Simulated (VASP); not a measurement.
Crystal: SnAs.

```
CELL_PARAMETERS angstrom
0.00000 2.84050 2.84050
2.84050 0.00000 2.84050
2.84050 2.84050 0.00000
ATOMIC_POSITIONS crystal
Sn 0.00000 0.00000 0.00000
As 0.50000 0.50000 0.50000
```

| Quantity | Value |
| --- | --- |
| Program | VASP 6.6.1 |
| Task | relaxation of cell and atoms |
| Functional | revPBE |
| Potentials or basis | VASP PAW PBE potentials, release 64 (Sn_d, As) |
| Cutoff | 600 eV |
| k mesh | 8 × 8 × 8 |
| Occupations | fermi-dirac, width 0.05 eV |
| Spin | no spin polarisation |

At the start: pressure 6.2 GPa; volume 22.92 Å³/atom.

Q: How do energy, volume and symmetry change on relaxing?

A: Over 10 steps the energy falls by 36.7 meV/atom and the volume is 24.94 Å³/atom (+8.8 %); space group Fm-3m (No. 225, to 0.05 Å).

The path:
| step | energy change (eV) | largest force (eV/Å) | pressure (GPa) | volume (Å³) |
| --- | --- | --- | --- | --- |
| 1 | 0.0000 | 0.0000 | 6.16 | 45.84 |
| 2 | -0.0593 | 0.0000 | -2.16 | 51.93 |
| 3 | -0.0734 | 0.0000 | -0.07 | 49.93 |
| 4 | -0.0733 | 0.0000 | 0.16 | 49.85 |
| 5 | -0.0734 | 0.0000 | 0.14 | 49.85 |
| 6 | -0.0734 | 0.0000 | 0.07 | 49.87 |
| 7 | -0.0734 | 0.0000 | 0.07 | 49.87 |
| 8 | -0.0734 | 0.0000 | 0.08 | 49.87 |
| 9 | -0.0734 | 0.0000 | 0.09 | 49.87 |
| 10 | -0.0734 | 0.0000 | 0.04 | 49.88 |

Final structure:
```xyz
2
Lattice="0.0000 2.9216 2.9216 2.9216 0.0000 2.9216 2.9216 2.9216 0.0000" Properties=species:S:1:pos:R:3 pbc="T T T"
Sn    0.0000    0.0000    0.0000
As    2.9216    2.9216    2.9216
```

Caveat: the PAW data sets were made with another functional, which shifts forces and pressure a little.

The revPBE cell relaxation behind this (2 atoms in its input) took 30 s (wall time) on one MPI rank of Intel Xeon 6975P-C (Granite Rapids). Command: `mpirun -np 1 vasp_std > vasp.out`. The host was shared, so the time is rough.
